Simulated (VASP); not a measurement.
Write the native input for VASP 6.6.1 that does the following.

```yaml
Task: single point
Functional: PBE
Potentials_or_basis: VASP PAW PBE potentials, release 64 (Hg, Pt)
Cutoff: 520 eV
k_mesh: 9 × 9 × 7
Occupations: fermi-dirac, width 0.05 eV
Spin: no spin polarisation
Further_INCAR_settings: ALGO = Normal; EDIFF = 1e-07; NBANDS = 18
```

The structure of HgPt lies in POSCAR:

```
HgPt
1.0
    2.9710000000      0.0000000000      0.0000000000
    0.0000000000      2.9710000000      0.0000000000
    0.0000000000      0.0000000000      3.8250000000
Hg Pt
1 1
Direct
    0.0000000000      0.0000000000      0.0000000000
    0.5000000000      0.5000000000      0.5000000000
```

The input as run:

INCAR

```
  PREC = Accurate
  ENCUT = 520
  EDIFF = 1E-7
  ISMEAR = -1
  SIGMA = 0.05
  LREAL = F
  LASPH = T
  NELM = 80
  ALGO = Normal
  ISIF = 2
  LWAVE = F
  LCHARG = F
  GGA = PE
  NBANDS = 18
```

KPOINTS

```
Automatic mesh
0
Gamma
  9 9 7
```

Potentials or basis: VASP PAW PBE potentials, release 64 (Hg, Pt).

Launch:

```bash
$ cat potpaw_PBE.64/Hg/POTCAR potpaw_PBE.64/Pt/POTCAR > POTCAR
$ mpirun -np 1 vasp_std > vasp.out
```

It gave:

* Pressure: 13.3 GPa
* Band gap on the k mesh: none (metal or under the smearing width)

Run time: 17 s on 1 thread of Intel(R) Xeon(R) Platinum 8488C (Sapphire Rapids), on a shared host, peak memory 0.17 GiB.
